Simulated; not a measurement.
# KCrO2: energy against volume

The task, for KCrO2: follow the energy without spin against volume.

Method: DFT PBE, scalar-relativistic, plane waves, PAW.

1 further run of the same task is left out (set aside as unsound or not needed).

## Step 1: The starting structure

It takes space group R-3m (No. 166, trigonal). Conventional cell: a = 3.044 Å, b = 3.044 Å, c = 17.892 Å, α = 90.00°, β = 90.00°, γ = 120.00°. K (site symmetry -3m) has 6 O at 2.63 Å as nearest neighbours. Cr (site symmetry -3m) has 6 O at 2.04 Å as nearest neighbours. O (site symmetry 3m) has 3 Cr at 2.04 Å and 3 K at 2.63 Å as nearest neighbours.

Structure file:

```
CELL_PARAMETERS angstrom
1.52212 0.87880 5.96407
-1.52212 0.87880 5.96407
0.00000 -1.75760 5.96407
ATOMIC_POSITIONS crystal
K 0.00000 0.00000 0.00000
Cr 0.50000 0.50000 0.50000
O 0.22410 0.22410 0.22410
O 0.77590 0.77590 0.77590
```

Source of the structure: the Crystallography Open Database. It is taken as it stands there.

## Step 2: The base input

input.yaml reads:

```yaml
crystal:
  lattice:
    - [1.5221223436, 0.8787977448, 5.96407]
    - [-1.5221223436, 0.8787977448, 5.96407]
    - [0.0, -1.7575954897, 5.96407]
  atoms:
    - { symbol: K, position: [0.0, 0.0, 0.0] }
    - { symbol: Cr, position: [0.5, 0.5, 0.5], spin: 2.69 }
    - { symbol: O, position: [0.2241, 0.2241, 0.2241] }
    - { symbol: O, position: [0.7759, 0.7759, 0.7759] }
basis:
  ecutwfc: 420
kpoints:
  mp_grid: { grid: [12, 12, 12] }
hamiltonian:
  xc: pbe
scf:
  occupations: { method: gaussian, width: 0.02 }
output:
  forces: true
  stress: true
  eigenvalues: true
  populations: true
magnetization:
  spin_polarized: true
```

It was run beforehand and gave: -1513.1157 eV/atom at zero smearing, pressure 3.71 GPa, largest force 0.148 eV/Å, gap on the mesh 1.20 eV, site moments Cr +2.44 μB, in 12 SCF cycles and 36 s.

## Step 3: V/V0 = 0.8, start: no spin polarisation

input.yaml reads:

```yaml
crystal:
  lattice:
    - [1.4130132147, 0.8158035599, 5.536552143]
    - [-1.4130132147, 0.8158035599, 5.536552143]
    - [0.0, -1.6316071198, 5.536552143]
  atoms:
    - { symbol: K, position: [0.0, 0.0, 0.0] }
    - { symbol: Cr, position: [0.5, 0.5, 0.5] }
    - { symbol: O, position: [0.2241, 0.2241, 0.2241] }
    - { symbol: O, position: [0.7759, 0.7759, 0.7759] }
basis:
  ecutwfc: 420
kpoints:
  mp_grid: { grid: [12, 12, 12] }
hamiltonian:
  xc: pbe
scf:
  occupations: { method: gaussian, width: 0.02 }
output:
  forces: true
  stress: true
  eigenvalues: true
```

Started as:

```bash
> dft run input.yaml --threads 1 --pin off --max-ram 2560MiB --backend cpu --events-out ev --progress --plain --runs-dir out
```

Log, cut to the lines that bear on the results:

```text
Warning: RAYON_NUM_THREADS=1 ignored (pool sized by the plan → 1); use --threads N
[...]
Pseudopotentials: kind: paw
Pseudopotential: K, paw, valence charge 9, recommended cutoff 420 eV (normal), K.paw
Pseudopotential: Cr, paw, valence charge 14, recommended cutoff 420 eV (normal), Cr.paw
Pseudopotential: O, paw, valence charge 6, recommended cutoff 420 eV (normal), O.paw
Functional definition: PBE
[...]
Crystal: 4 atoms, lattice volume = 38.293 Å³
Basis set: ecut = 420 eV, 757 PW (Γ), FFT grids on a1−a3, a2−a3, a3, exchange–correlation on 40×40×80 points (8 copies of the dense FFT grid, shifted against one another)
Bands: 22, of which v1, the nominal top of the filled ones, is band 18 counted from 1 (17 counted from 0)
Symmetry: 12 space group operations
Space group: R-3m (ITA 166), of the structure as read, at distance tolerance 3.4e-5 Å
k-points: 189 of 1728
[...]
SCF iter   1: F=—  HF=-6050.186813 eV  |F-HF|=—  |Δ(HF+E_count)|=         —  Δρ=1.13e-2  dr2=7.25e-2  ethr=1.77e-3  ⟨swp⟩=6.2  Hψ=19888  notcnv=0
[...]
SCF iter   8: F=-6050.171877 eV  HF=-6050.171877 eV  |F-HF|=7.26e-9  |Δ(HF+E_count)|=   1.78e-7  Δρ=1.27e-5  dr2=6.61e-8  ethr=2.86e-10  ⟨swp⟩=2.9  Hψ=15879  notcnv=0
[...]
SCF converged after 8 iterations
Free energy (F): -6050.171877 eV
[...]
E sigma→0 (E₀):  -6050.170544 eV
Entropy (-TS):   -0.002667 eV (-0.667 meV/atom)
Fermi energy:    15.924129 eV
[...]
--- Forces (eV/Å), atoms counted from 1 ---
  atom   1  K     -0.00000000     0.00000000     0.00000000
  atom   2  Cr     0.00000000     0.00000000    -0.00000000
  atom   3  O      0.00000000     0.00000000     2.20020194
  atom   4  O      0.00000000     0.00000000    -2.20020194
[...]
--- Stress (GPa, compression-positive) ---
       41.921899       0.000000       0.000000
        0.000000      41.921899      -0.000000
        0.000000      -0.000000      49.760317
  P = ⅓ Tr σ = 44.5347 GPa (445.347 kbar)
--- Band table (eV; the first three rows and the last of 189) ---
  k-point 0: bands = ["-56.7994", "-28.1662", "-28.1662", "-28.0338", "-16.4312", "-5.8667", "-4.6228", "1.1332", "1.9898", "1.9898", "7.7012", "8.6058", "8.6058", "12.0239", "12.0523", "12.0523", "14.9226", "14.9226", "16.2856", "18.7926", "18.8046", "18.8046"]
[...]
```

Wall time 9.4 s (1 thread of Arm Neoverse V1, shared host); peak memory 0.4 GiB.

Result: -1512.5426 eV/atom at zero smearing, pressure 44.53 GPa, largest force 2.200 eV/Å and no gap on the mesh.

## Step 4: V/V0 = 0.86, start: no spin polarisation

Edit input.yaml of step 3 so:

```diff
@@ -2,5 +2,5 @@
   lattice:
-    - [1.4130132147, 0.8158035599, 5.536552143]
-    - [-1.4130132147, 0.8158035599, 5.536552143]
-    - [0.0, -1.6316071198, 5.536552143]
+    - [1.4474904648, 0.8357090095, 5.6716429481]
+    - [-1.4474904648, 0.8357090095, 5.6716429481]
+    - [0.0, -1.671418019, 5.6716429481]
   atoms:
```

Started as:

```bash
> dft run input.yaml --threads 1 --pin off --max-ram 2560MiB --backend cpu --events-out ev --progress --plain --runs-dir out
```

Log, cut to the lines that bear on the results:

```text
[...]
SCF converged after 8 iterations
Free energy (F): -6050.775061 eV
[...]
E sigma→0 (E₀):  -6050.773651 eV
Entropy (-TS):   -0.002820 eV (-0.705 meV/atom)
Fermi energy:    14.535949 eV
[...]
--- Forces (eV/Å), atoms counted from 1 ---
  atom   1  K      0.00000000     0.00000000     0.00000000
  atom   2  Cr     0.00000000     0.00000000     0.00000000
  atom   3  O      0.00000000     0.00000000     1.36747962
  atom   4  O      0.00000000    -0.00000000    -1.36747962
[...]
--- Stress (GPa, compression-positive) ---
       21.467793       0.000000       0.000000
        0.000000      21.467793       0.000000
        0.000000       0.000000      28.962310
  P = ⅓ Tr σ = 23.9660 GPa (239.660 kbar)
--- Band table (eV; the first three rows and the last of 189) ---
  k-point 0: bands = ["-58.1151", "-29.4869", "-29.4869", "-29.3252", "-17.5884", "-6.6633", "-5.5162", "-0.1925", "0.4951", "0.4951", "6.8372", "7.7848", "7.7848", "10.8275", "10.9084", "10.9084", "13.6573", "13.6573", "14.8545", "17.1949", "17.1949", "17.2165"]
[...]
```

Run time: 9.8 s. Hardware: 1 thread of Arm Neoverse V1, shared host; peak memory 0.41 GiB.

This run gives -1512.6934 eV/atom at zero smearing, pressure 23.97 GPa, largest force 1.367 eV/Å and no gap on the mesh.

## Step 5: V/V0 = 0.92, start: no spin polarisation

Edit input.yaml of step 4 so:

```diff
@@ -2,5 +2,5 @@
   lattice:
-    - [1.4474904648, 0.8357090095, 5.6716429481]
-    - [-1.4474904648, 0.8357090095, 5.6716429481]
-    - [0.0, -1.671418019, 5.6716429481]
+    - [1.4803991835, 0.8547088671, 5.8005878408]
+    - [-1.4803991835, 0.8547088671, 5.8005878408]
+    - [0.0, -1.7094177343, 5.8005878408]
   atoms:
```

Started as:

```bash
> dft run input.yaml --threads 1 --pin off --max-ram 2560MiB --backend cpu --events-out ev --progress --plain --runs-dir out
```

Log, cut to the lines that bear on the results:

```text
[...]
SCF converged after 8 iterations
Free energy (F): -6051.067031 eV
[...]
E sigma→0 (E₀):  -6051.065543 eV
Entropy (-TS):   -0.002976 eV (-0.744 meV/atom)
Fermi energy:    13.316538 eV
[...]
--- Forces (eV/Å), atoms counted from 1 ---
  atom   1  K     -0.00000000     0.00000000     0.00000000
  atom   2  Cr    -0.00000000    -0.00000000     0.00000000
  atom   3  O      0.00000000    -0.00000000     0.71627813
  atom   4  O      0.00000000     0.00000000    -0.71627813
[...]
--- Stress (GPa, compression-positive) ---
        7.117143       0.000000       0.000000
        0.000000       7.117143      -0.000000
        0.000000      -0.000000      14.079859
  P = ⅓ Tr σ = 9.4380 GPa (94.380 kbar)
--- Band table (eV; the first three rows and the last of 189) ---
  k-point 0: bands = ["-59.2785", "-30.6511", "-30.6511", "-30.4719", "-18.6270", "-7.3480", "-6.2966", "-1.3584", "-0.8095", "-0.8095", "6.0904", "7.0645", "7.0645", "9.7967", "9.9148", "9.9148", "12.5397", "12.5397", "13.6003", "15.7789", "15.7789", "15.7890"]
[...]
```

It took 9.9 s on 1 thread of Arm Neoverse V1, shared host; peak memory 0.42 GiB.

Result: -1512.7664 eV/atom at zero smearing, pressure 9.44 GPa, largest force 0.716 eV/Å and no gap on the mesh.

## Step 6: V/V0 = 0.96, start: no spin polarisation

Edit input.yaml of step 5 so:

```diff
@@ -2,5 +2,5 @@
   lattice:
-    - [1.4803991835, 0.8547088671, 5.8005878408]
-    - [-1.4803991835, 0.8547088671, 5.8005878408]
-    - [0.0, -1.7094177343, 5.8005878408]
+    - [1.501550601, 0.8669206437, 5.8834645785]
+    - [-1.501550601, 0.8669206437, 5.8834645785]
+    - [0.0, -1.7338412874, 5.8834645785]
   atoms:
```

Started as:

```bash
> dft run input.yaml --threads 1 --pin off --max-ram 2560MiB --backend cpu --events-out ev --progress --plain --runs-dir out
```

Log, cut to the lines that bear on the results:

```text
Warning: RAYON_NUM_THREADS=1 ignored (pool sized by the plan → 1); use --threads N
[...]
[... 5 set-up lines as earlier in the session ...]
[...]
Crystal: 4 atoms, lattice volume = 45.952 Å³
Basis set: ecut = 420 eV, 883 PW (Γ), FFT grids on a1−a3, a2−a3, a3, exchange–correlation on 48×48×90 points (8 copies of the dense FFT grid, shifted against one another)
Bands: 22, of which v1, the nominal top of the filled ones, is band 18 counted from 1 (17 counted from 0)
[... 1 set-up line as earlier in the session ...]
Space group: R-3m (ITA 166), of the structure as read, at distance tolerance 3.6e-5 Å
k-points: 189 of 1728
[...]
SCF iter   1: F=—  HF=-6051.136962 eV  |F-HF|=—  |Δ(HF+E_count)|=         —  Δρ=6.49e-3  dr2=2.38e-2  ethr=1.77e-3  ⟨swp⟩=6.2  Hψ=18893  notcnv=0
[...]
SCF iter   8: F=-6051.134767 eV  HF=-6051.134767 eV  |F-HF|=1.87e-8  |Δ(HF+E_count)|=   1.50e-8  Δρ=1.22e-5  dr2=7.71e-8  ethr=2.86e-10  ⟨swp⟩=3.1  Hψ=15859  notcnv=0
[...]
SCF converged after 8 iterations
Free energy (F): -6051.134767 eV
[...]
E sigma→0 (E₀):  -6051.133226 eV
Entropy (-TS):   -0.003081 eV (-0.770 meV/atom)
Fermi energy:    12.582499 eV
[...]
--- Forces (eV/Å), atoms counted from 1 ---
  atom   1  K     -0.00000000    -0.00000000     0.00000000
  atom   2  Cr     0.00000000    -0.00000000    -0.00000000
  atom   3  O      0.00000000     0.00000000     0.36178352
  atom   4  O     -0.00000000    -0.00000000    -0.36178352
[...]
--- Stress (GPa, compression-positive) ---
       -0.010676       0.000000      -0.000000
       -0.000000      -0.010676       0.000000
       -0.000000       0.000000       6.550986
  P = ⅓ Tr σ = 2.1765 GPa (21.765 kbar)
--- Band table (eV; the first three rows and the last of 189) ---
[... band rows left out ...]
[...]
```

Wall time 10 s (1 thread of Arm Neoverse V1, shared host); peak memory 0.43 GiB.

Read-out: -1512.7833 eV/atom at zero smearing, pressure 2.18 GPa, largest force 0.362 eV/Å and no gap on the mesh.

(Part 1 of 2 ends here.)
